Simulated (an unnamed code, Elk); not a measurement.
**NbIr: Kohn–Sham core eigenvalues**

```xyz
2
Lattice="2.8782 0.0000 0.0000 0.0000 2.8782 0.0000 0.0000 0.0000 3.8742" Properties=species:S:1:pos:R:3 pbc="T T T"
Nb    1.4391    1.4391    1.9371
Ir    0.0000    0.0000    0.0000
```

Atoms are numbered in the order listed.

Structure from Materials Project entry mp-1359 (possibly hypothetical), not relaxed further.

The calculation used DFT, PBE, all-electron APW+lo, Dirac cores, scalar-relativistic bands (Elk 11.2.3 with local patches).

The runs use a Γ-centred 10×10×8 k mesh, Fermi–Dirac smearing of 0.0272 eV, R·Kmax = 8 on the mean sphere radius, lmax = 10, no spin polarisation; the unnamed code's LAPW agrees with Elk's plain run of this crystal in finding no gap (where the two part, Elk's levels and gaps are left out).

Levels are Kohn–Sham eigenvalues in eV below the Fermi level. Cores are solved by the Dirac equation on point nuclei, without Breit or QED terms; the bands are scalar-relativistic. These are initial-state values: measured binding energies are usually larger (except deep s levels of the heaviest atoms), while splittings and shifts carry over better.

Nb1 (sphere radius 2.33 bohr, 38.47 e inside): 1s 18796.5, 2s 2625.9, 2p1/2 2409.4, 2p3/2 2313.7, 3s 435.29, 3p1/2 353.82, 3p3/2 338.31, 3d3/2 194.51, 3d5/2 191.62

Q: List the core levels of Ir2.

A: 1s 76016.8, 2s 13283.5, 2p1/2 12722.7, 2p3/2 11094.8, 3s 3102.5, 3p1/2 2851.6, 3p3/2 2495.2, 3d3/2 2077.1, 3d5/2 2000.1, 4s 657.44, 4p1/2 551.64, 4p3/2 467.33, 4d3/2 294.10, 4d5/2 278.45, 5s 91.99.

Q: What are the spin–orbit splittings of the core shells of Nb1?

A: 2p 95.7 eV, 3p 15.5 eV, 3d 2.9 eV.

Shifts from these values (positive: deeper below the Fermi level) under changes of the run:

```csv
change,Nb1 1s (eV),Nb1 3d5/2 (eV),Ir2 1s (eV),Ir2 5s (eV)
volume scaled by 0.95,-0.22,-0.20,?,+0.08
volume scaled by 1.05,+0.20,+0.18,-0.03,?
```

Q: Fill in "Ir2 5s (eV)" for the row "volume scaled by 1.05".

A: -0.07.

Q: Fill in "Ir2 1s (eV)" for the row "volume scaled by 0.95".

A: +0.03.

Wall times with 2 atoms in the input: unnamed code, 99 s, on one thread of Arm Neoverse V1 or Arm Neoverse V2 (where recorded). The unnamed code was a development build.
